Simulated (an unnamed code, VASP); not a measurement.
# Cross-check of Al35PtN35 (V_N-Pt_Al) between VASP and the unnamed code, part 2 of 2

Wanted: the spread between two codes on one cell, functional and k mesh. Of the first pair: The structure shown is the start of the unnamed-code relaxation below; VASP solves that cell, so the two are compared at the walk's first step.

VASP 6.6.1 and the unnamed code.

So far: Starting point; the unnamed code: relaxation, r2SCAN.

### 3. VASP: single point, r2SCAN, start cell, pair 1

Level of this step: r2SCAN, spin-polarised from a ferromagnetic start; plane waves and PAW (Al, N, Pt) (VASP).

The same cell, functional and mesh now go to VASP, with its own data sets.

Lines of VASP's logs that name or quote its potential files are left out.

INCAR reads:

```
SYSTEM = Al35PtN35
PREC = Accurate
ENCUT = 580
EDIFF = 1E-06
NELM = 200
ISMEAR = 0
SIGMA = 0.01
LREAL = Auto
ALGO = Normal
METAGGA = R2SCAN
LASPH = .TRUE.
NELECT = 287
NBANDS = 200
ISPIN = 2
MAGMOM = 0 -0 0 0 0 -0 0 -0 0 -0 -0 -0 -0 0 0 -0 -0 0 0 0 -0 0 0 0 -0 0 -0 0 -0 0 0 -0 0 0 0 0 -0 0 -0 0 -0 0 -0 0 -0 -0 -0 0.01 -0 0 0 0 -0 0 0.01 0 0 -0 0.03 0 0 -0 0.13 0 0 0.03 0.12 0 0 -0 0.27
LMAXMIX = 4
LORBIT = 11
LWAVE = .FALSE.
LCHARG = .FALSE.
ISIF = 2
ISYM = 0
NUPDOWN = 1
GGA_COMPAT = .FALSE.
LMIXTAU = .TRUE.
NCORE = 2
```

POSCAR reads:

```
Al35PtN35
1.0
    9.3195655359      0.0000000860      0.0000000000
   -4.6597828424      8.0709804634      0.0000000000
    0.0000000000      0.0000000000      9.9564777190
Al N Pt
35 35 1
Direct
    0.2197216581      0.1072035777      0.2534647363
    0.1078778158      0.2251706591      0.4999030923
    0.2192618660      0.1132759502      0.7523980077
    0.1172895795      0.2253076932      0.9992350991
    0.2222648899      0.4493257043      0.2474745658
    0.1155703183      0.5604561937      0.5020310537
    0.2230064465      0.4440228789      0.7446788120
    0.1125289448      0.5607432716      0.0021162384
    0.2275743347      0.7823621937      0.2478115323
    0.1089323680      0.8904267608      0.4955951431
    0.2224387549      0.7726161659      0.7486761092
    0.1126636189      0.8920840563      0.0039038184
    0.5604910854      0.1156780091      0.2472882549
    0.4429776385      0.2266784030      0.4991448924
    0.5512267365      0.1115353899      0.7469494946
    0.4406737613      0.2178938445      0.0028645955
    0.5524241954      0.4475057236      0.2494671379
    0.4461583695      0.5615566761      0.4992797795
    0.5560450409      0.4468629268      0.7450276302
    0.4466043509      0.5585690589      0.9952567845
    0.5509541348      0.7722407434      0.2510608742
    0.4473702433      0.8949486366      0.5006410038
    0.5594786362      0.7771145006      0.7465901305
    0.4406159660      0.8832002499      0.9978393243
    0.8900320210      0.1089453664      0.2453831635
    0.7807691339      0.2282834088      0.5006391960
    0.8838444993      0.1056840526      0.7485505628
    0.7786723736      0.2174713396      0.0006108868
    0.8935553748      0.4496183505      0.2476421953
    0.8842821320      0.4390606495      0.7513221253
    0.7800802141      0.5614093546      0.9980655087
    0.8859701651      0.7801110351      0.2469524936
    0.7750311826      0.8906423409      0.4961816959
    0.8833071486      0.7762728398      0.7477857341
    0.7839352053      0.8924517864      0.9999180715
    0.2200289002      0.1148720388      0.4415748344
    0.1086270323      0.2246762954      0.1873660598
    0.2178564666      0.1051608271      0.9409072429
    0.1156770648      0.2226936366      0.6874582752
    0.2251765574      0.4469205442      0.4447121889
    0.1159782167      0.5602590677      0.1926650221
    0.2182373519      0.4405967772      0.9369677976
    0.1080190186      0.5495617306      0.6916647829
    0.2162559215      0.7756462811      0.4414903668
    0.1149146706      0.8944536569      0.1884093003
    0.2232347346      0.7751128886      0.9443649919
    0.1170158119      0.8909268239      0.6916537348
    0.5595520808      0.1123428505      0.4441677192
    0.4477436628      0.2272939415      0.1931923170
    0.5545808198      0.1053397361      0.9407614082
    0.4445913215      0.2244299772      0.6857925255
    0.4398740890      0.5543072471      0.1936465941
    0.5571478427      0.4413913487      0.9436496786
    0.4402662231      0.5547814150      0.6938957928
    0.5554354712      0.7820440132      0.4374299951
    0.4495854543      0.8893700083      0.1883916233
    0.5602298610      0.7795942489      0.9436578141
    0.4477492250      0.8882729916      0.6867194597
    0.8857424185      0.1058438845      0.4377988002
    0.7773297337      0.2166979515      0.1897100615
    0.8892466468      0.1105850680      0.9354284982
    0.7727846512      0.2223640537      0.6887437700
    0.8846069341      0.4436162298      0.4438130757
    0.7776129218      0.5505513182      0.1923926366
    0.8917747217      0.4485949309      0.9367481416
    0.7764831307      0.5553901355      0.6952885544
    0.8886666937      0.7819442696      0.4434240828
    0.7723879575      0.8849035091      0.1925595631
    0.8918858869      0.7825192927      0.9372198948
    0.7736404391      0.8831432520      0.6889406268
    0.7824472007      0.5614034073      0.4998801926
```

KPOINTS reads:

```
Points of the shifted mesh
1
Reciprocal
 0.2500000000  0.2500000000  0.2500000000 1
```

The projector-augmented-wave data sets are Al, N and Pt (PBE family, release 64).

Launch:

```sh
> mpirun -np 8 vasp_std
```

Numbers of over 12 decimals in the logs are rounded to 6 here.

Log:

```text
[banner, memory and clock lines left out]
running    8 mpi-ranks, on    1 nodes
[...]
|                                                                             |
|               ----> ADVICE to this user running VASP <----                  |
|                                                                             |
|     You enforced a specific xc type in the INCAR file but a different       |
|     [... a line on the potential file left out ...]
|     I HOPE YOU KNOW WHAT YOU ARE DOING!                                     |
|                                                                             |

 LDA part: xc-table for (None), standard interpolation
 POSCAR, INCAR and KPOINTS ok, starting setup
[...]
entering main loop
       N       E                     dE             d eps       ncg     rms          rms(c)
DAV:   1     0.109862382225E+04    0.10986E+04   -0.14685E+05   800   0.147E+03
DAV:   2    -0.747450319823E+03   -0.18461E+04   -0.17493E+04   992   0.297E+02
DAV:   3    -0.896033956713E+03   -0.14858E+03   -0.14723E+03   984   0.901E+01
DAV:   4    -0.898420338392E+03   -0.23864E+01   -0.23778E+01   960   0.119E+01
DAV:   5    -0.898469323827E+03   -0.48985E-01   -0.48936E-01   992   0.157E+00BRMIX: very serious problems
 the old and the new charge density differ
 old charge density:   290.00000 new  287.00000
    0.619E+01
DAV:   6    -0.767347827920E+03    0.13112E+03   -0.33396E+02   928   0.400E+01    0.508E+01
DAV:   7    -0.746836582170E+03    0.20511E+02   -0.50502E+01   920   0.182E+01    0.179E+01
DAV:   8    -0.734125878950E+03    0.12711E+02   -0.47268E+00   904   0.650E+00    0.104E+01
DAV:   9    -0.731746143544E+03    0.23797E+01   -0.16578E+00   936   0.374E+00    0.589E+00
[...]
DAV:  19    -0.736958401758E+03   -0.28749E-05   -0.82733E-06   928   0.976E-03    0.759E-03
DAV:  20    -0.736958399555E+03    0.22033E-05   -0.41007E-06   832   0.582E-03    0.532E-03
DAV:  21    -0.736958400003E+03   -0.44853E-06   -0.10753E-06   552   0.353E-03
   1 F= -.73695840E+03 E0= -.73695840E+03  d E =-.394877E-20  mag=     1.0000
```

From OUTCAR (step 3):

```text
  FREE ENERGIE OF THE ION-ELECTRON SYSTEM (eV)
  ---------------------------------------------------
  free  energy   TOTEN  =      -736.9584000032 eV

  energy  without entropy=     -736.9584000032  energy(sigma->0) =     -736.95840000

 magnetization (x)
# of ion       s       p       d       tot
------------------------------------------
    1       -0.000  -0.000   0.000  -0.000
    2        0.000  -0.000   0.000   0.000
    3       -0.000   0.000   0.000   0.000
    4        0.000   0.000   0.000   0.000
    5       -0.000  -0.000   0.000  -0.000
    6        0.001   0.002   0.000   0.004
    7       -0.000   0.000   0.000   0.000
    8       -0.000  -0.000   0.000  -0.000
    9        0.000   0.000   0.000   0.000
   10       -0.000   0.002   0.000   0.002
   11       -0.000   0.000   0.000   0.000
   12       -0.000   0.000   0.000   0.000
   13       -0.000   0.000   0.000  -0.000
[...]
--------------------------------------------------
tot          0.039   0.355   0.176   0.570
```

The run ends at a pressure of -5.12 GPa, with forces up to 3.1 eV/Å.

### 4. Side by side

Known differences besides the potentials themselves: VASP starts from the moments at which the unnamed code ended; VASP keeps PBE cores, the unnamed code makes them for the functional; fixed occupations in the unnamed code, narrow Gaussian smearing in VASP; the cutoff is 500 eV in the unnamed code and 580 eV in VASP (PREC = Accurate, projectors in real space). Total energies have different zeros and are not compared.

Forces on 9 of the 71 atoms, those with the largest forces and the largest differences (eV/Å; atoms numbered as in POSCAR):

| atom | unnamed code x, y, z | VASP x, y, z |
| --- | --- | --- |
| Al10 | 2.066, 0.820, 2.135 | 2.058, 0.815, 2.136 |
| Al14 | 0.463, -2.516, 0.356 | 0.471, -2.527, 0.352 |
| Al19 | -1.487, -1.373, 1.891 | -1.482, -1.371, 1.900 |
| Al26 | 0.121, -2.846, 0.594 | 0.127, -2.839, 0.582 |
| Al34 | 1.724, 2.353, 0.982 | 1.730, 2.343, 0.982 |
| N54 | 1.776, 0.228, -1.672 | 1.779, 0.228, -1.669 |
| N63 | 2.218, 0.102, -1.332 | 2.376, 0.012, -1.384 |
| N67 | -0.434, 1.074, -1.692 | -0.450, 1.255, -1.754 |
| Pt71 | -1.589, -0.778, 0.241 | -1.725, -0.870, 0.200 |

The forces differ by 25 meV/Å r.m.s., which is 2.8 % of the r.m.s. force of 0.888 eV/Å (both taken over all components). Moments aren't recorded for both runs of this pair, so they may hold unlike magnetic states. The cell carries a charge of +3 e against a uniform background, so its pressure also hangs on how the neutralising background is counted, and in a defect's cell a gap may be the spacing between its levels.

### 5. The unnamed code: relaxation, r2SCAN

This run makes the geometry at which the two programs are then compared.

The structure compared here is the end of the unnamed-code relaxation.

This is the run of step 2 again, met here at its other cell.

### 6. VASP: single point, r2SCAN, relaxed atoms in a fixed cell, pair 2

The same cell, functional and mesh now go to VASP, with its own data sets.

INCAR is that of step 3.

POSCAR reads:

```
Al35PtN35
1.0
    9.3195655399      0.0000000901      0.0000000000
   -4.6597828399      8.0709804601      0.0000000000
    0.0000000000      0.0000000000      9.9564777200
Al N Pt
35 35 1
Direct
    0.2224005069      0.1125112982      0.2488332425
    0.1112275149      0.2230002085      0.5013501819
    0.2192396716      0.1111327400      0.7522105138
    0.1108182059      0.2226393356      0.0010643895
    0.2223885035      0.4443199385      0.2489456161
    0.1123896529      0.5566044407      0.5019154163
    0.2193278912      0.4424115986      0.7521688393
    0.1122991916      0.5567709382      0.9997864845
    0.2211549938      0.7777160483      0.2488688247
    0.1123255367      0.8897326226      0.5020268528
    0.2221492600      0.7781511444      0.7513869338
    0.1123877455      0.8899425561      0.9997875336
    0.5564359942      0.1103239080      0.2479976605
    0.4326251215      0.1923695380      0.5110944760
    0.5573066156      0.1093000727      0.7527687662
    0.4413816069      0.2154968978      0.9967123683
    0.5559867021      0.4450900350      0.2001726730
    0.4333674822      0.5743769679      0.5108330052
    0.5543632470      0.4442898589      0.7535552722
    0.4414618380      0.5602080465      0.9967218299
    0.5564404251      0.7804655082      0.2479350412
    0.4404332056      0.8873146101      0.4995293903
    0.5573763950      0.7823088744      0.7526772380
    0.4432535931      0.8887954783      0.0010726554
    0.8893463585      0.1120012605      0.2485100795
    0.7747008399      0.2139063616      0.5035006604
    0.8902962833      0.1124024897      0.7517472497
    0.7777220959      0.2212232425      0.9988081385
    0.8909087292      0.4395879328      0.2452966594
    0.8920349967      0.4420982833      0.7494990921
    0.7861138685      0.5603262612      0.9970111635
    0.8910092288      0.7859658513      0.2446949545
    0.7746597096      0.8955905316      0.5035501644
    0.8919866358      0.7842864331      0.7497648487
    0.7777277001      0.8911253962      0.9987704919
    0.2258226207      0.1149697444      0.4406551886
    0.1122777364      0.2231151265      0.1916438283
    0.2215356985      0.1116738524      0.9408012838
    0.1116495890      0.2227355980      0.6904539426
    0.2260157050      0.4457947886      0.4405498474
    0.1118161329      0.5552460421      0.1907915195
    0.2215990623      0.4446890238      0.9407385856
    0.1124081829      0.5558222960      0.6901620011
    0.2184986491      0.7765690404      0.4403279840
    0.1119533076      0.8906407160      0.1907719918
    0.2218295507      0.7783283771      0.9410714968
    0.1122613489      0.8902909621      0.6901803069
    0.5554584942      0.1096225433      0.4396075791
    0.4445982957      0.2208073415      0.1903078053
    0.5553140013      0.1102626387      0.9407537087
    0.4459377053      0.2239666788      0.6932414647
    0.4446949876      0.5576808312      0.1902547887
    0.5578197475      0.4462907550      0.9496316474
    0.4460693996      0.5557728458      0.6930731533
    0.5555101497      0.7806090630      0.4395042507
    0.4433767233      0.8886262610      0.1914301258
    0.5553547593      0.7798522245      0.9406688942
    0.4438294485      0.8887764762      0.6891494474
    0.8904373019      0.1127718291      0.4396850391
    0.7768261086      0.2207900164      0.1886971141
    0.8899184864      0.1124980117      0.9406790998
    0.7774598793      0.2211756021      0.6914889143
    0.8907942191      0.4302961556      0.4376967398
    0.7825560262      0.5583959823      0.1980875844
    0.8891102259      0.4453126803      0.9397132201
    0.7784404631      0.5561955284      0.6891083318
    0.8905353393      0.7956475476      0.4371740213
    0.7768120867      0.8902472854      0.1886473020
    0.8891903350      0.7788600820      0.9399397885
    0.7776044980      0.8902259211      0.6914936355
    0.7756533116      0.5559885093      0.4854866991
```

KPOINTS is that of step 3.

Launch:

```sh
> mpirun -np 8 vasp_std
```

Log:

```text
[banner, memory and clock lines left out]
running    8 mpi-ranks, on    1 nodes
[...]
[... a notice as in an earlier step ...]

 LDA part: xc-table for (None), standard interpolation
 POSCAR, INCAR and KPOINTS ok, starting setup
[...]
entering main loop
       N       E                     dE             d eps       ncg     rms          rms(c)
DAV:   1     0.110295821352E+04    0.11030E+04   -0.14692E+05   800   0.147E+03
DAV:   2    -0.745993935553E+03   -0.18490E+04   -0.17516E+04   984   0.297E+02
DAV:   3    -0.896750907149E+03   -0.15076E+03   -0.14937E+03   976   0.911E+01
DAV:   4    -0.899262532217E+03   -0.25116E+01   -0.25026E+01   976   0.121E+01
DAV:   5    -0.899308219785E+03   -0.45688E-01   -0.45643E-01  1000   0.156E+00BRMIX: very serious problems
 the old and the new charge density differ
 old charge density:   290.00000 new  287.00000
    0.575E+01
DAV:   6    -0.770495361951E+03    0.12881E+03   -0.31568E+02   928   0.371E+01    0.384E+01
DAV:   7    -0.746088543593E+03    0.24407E+02   -0.36753E+01   912   0.184E+01    0.169E+01
DAV:   8    -0.738687322008E+03    0.74012E+01   -0.42414E+00   896   0.638E+00    0.102E+01
DAV:   9    -0.736554614470E+03    0.21327E+01   -0.20310E+00   888   0.403E+00    0.451E+00
[...]
DAV:  17    -0.740857017848E+03   -0.21887E-05   -0.33465E-05   864   0.175E-02    0.101E-02
DAV:  18    -0.740857023750E+03   -0.59021E-05   -0.11263E-05   864   0.106E-02    0.494E-03
DAV:  19    -0.740857023805E+03   -0.54941E-07   -0.13127E-06   648   0.406E-03
   1 F= -.74085702E+03 E0= -.74085702E+03  d E =-.285315E-16  mag=     1.0000
```

Parts of OUTCAR (step 6):

```text
  FREE ENERGIE OF THE ION-ELECTRON SYSTEM (eV)
  ---------------------------------------------------
  free  energy   TOTEN  =      -740.8570238049 eV

  energy  without entropy=     -740.8570238049  energy(sigma->0) =     -740.85702380

 magnetization (x)
# of ion       s       p       d       tot
------------------------------------------
    1       -0.000   0.000   0.000   0.000
    2       -0.000  -0.000   0.000  -0.000
    3       -0.000   0.000   0.000  -0.000
    4       -0.000   0.000   0.000   0.000
    5        0.000   0.000   0.000   0.000
    6       -0.001  -0.001   0.000  -0.002
    7       -0.000   0.000   0.000   0.000
    8       -0.000  -0.000   0.000  -0.000
    9        0.000   0.000   0.000   0.000
   10       -0.001  -0.001   0.000  -0.002
   11       -0.000  -0.000   0.000  -0.000
   12       -0.000  -0.000   0.000  -0.000
   13       -0.000  -0.000   0.000  -0.000
[...]
--------------------------------------------------
tot          0.025   0.421   0.324   0.771
```

The run ends at a pressure of -4.91 GPa, with forces up to 0.098 eV/Å.

### 7. Comparison

What differs besides the data sets and the points named for the pairs above, as far as they apply: site moments are counted in spheres of each program's own size. Total energies have different zeros and are not compared.

The two programs side by side:

| quantity | unnamed code | VASP | difference |
| --- | --- | --- | --- |
| total moment, fixed by the input (μB) | 1.00 | 1.00 | 0.00 |
| moment on Pt71 (μB) | 0.27 | 0.42 | -0.15 |
| moment on N63 (μB) | 0.13 | 0.13 | 0.00 |
| moment on N67 (μB) | 0.12 | 0.12 | 0.00 |

The largest component of a force difference here is 97 meV/Å. The cell carries a charge of +3 e against a uniform background, so its pressure also hangs on how the neutralising background is counted, and in a defect's cell a gap may be the spacing between its levels.

### 8. Summary of results

```json
{"r.m.s. force difference (single point, r2SCAN, start cell, pair 1)": "2.8 % of the r.m.s. force", "r.m.s. force difference (single point, r2SCAN, relaxed atoms in a fixed cell, pair 2)": "13 meV/Å"}
```

What this shows: The r.m.s. force difference is 13 meV/Å (single point, r2SCAN, relaxed atoms in a fixed cell, pair 2), beyond the 12 meV/Å picked in this series as the mark of a large difference. The data sets hold unlike numbers of valence electrons (295 in the unnamed code and 287 in VASP), so part of the differences may come from the potentials. What causes the difference of the single point, r2SCAN, relaxed atoms in a fixed cell, pair 2 pair stays open here. Such differences can come from data sets, numerical settings and the points named under the comparisons, not from the functional's error against experiment.

[Lines on the potential files, build, host, timing and source positions are cut from VASP's logs without a mark.]

[Logs are printed without paths, hosts, clocks, repeated set-up lines and the standing remarks that a program may print on its own settings, such as how far it seeks lower states.]

[Hosts, paths, dates, database ids (printed as entryN), source tags and the programs' standing remarks are cut or masked in the printed files.]

[VASP runs that did not converge can be left out without a line of their own.]
